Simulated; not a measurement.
```yaml
crystal:
  lattice:
    - [0.0, 2.7865269781, 6.0495317086]
    - [2.7582834558, 0.0, 6.0495317086]
    - [2.7582834558, 2.7865269781, 0.0]
  atoms:
    - { symbol: Eu, position: [0.0, 0.0, 0.0], spin: 7.0 }
    - { symbol: Fe, position: [0.75, 0.75, 0.75], spin: 2.5 }
    - { symbol: Fe, position: [0.25, 0.25, 0.25], spin: 2.5 }
    - { symbol: As, position: [0.3632, 0.3632, 0.6368] }
    - { symbol: As, position: [0.6368, 0.6368, 0.3632] }
basis:
  ecutwfc: 420
  ecutrho_ratio: 4
kpoints:
  mp_grid: { grid: [8, 8, 8] }
hamiltonian:
  xc: pbe
scf:
  occupations: { method: gaussian, width: 0.05 }
output:
  forces: true
  stress: true
  eigenvalues: true
  populations: true
magnetization:
  spin_polarized: true
relax:
  f_tol: 0.01
  max_steps: 60
  cell: { stress_tol: 0.04 }
```

Problem. What does this input ask for?

Solution. It asks for a full relaxation of cell and atoms of EuFe2As2 with PBE (scalar-relativistic), a cutoff of 420 eV (density cutoff 4 times that), a Γ-centred 8×8×8 mesh and Gaussian smearing of 0.05 eV, with collinear spin, starting moments 7.00, 2.50, 2.50, 0.00, 0.00 μB on the atoms in order. Stop at forces under 0.01 eV/Å and stress under 0.04 GPa, or after 60 steps. Forces, stress and eigenvalues are wanted, and also Löwdin populations.

Problem. How large is the problem?

Solution. 79 valence electrons, 1761 plane waves at Γ (in the final cell), 8 symmetry operations and 95 irreducible k-points; it took 90 SCF iterations in all.

Launched as:
```sh
dft run input.yaml --threads 4 --pin off --max-ram 7168MiB --backend cpu --events-out ev --progress --plain --runs-dir out
```

Problem. About how long does the run take on 4 threads of Arm Neoverse V1, with other jobs on the host, and how much memory does it need?

Solution. About 3.5 min, with a peak of 1.3 GiB.

The chain of runs began from a cell as deposited in COD, expanded in volume.
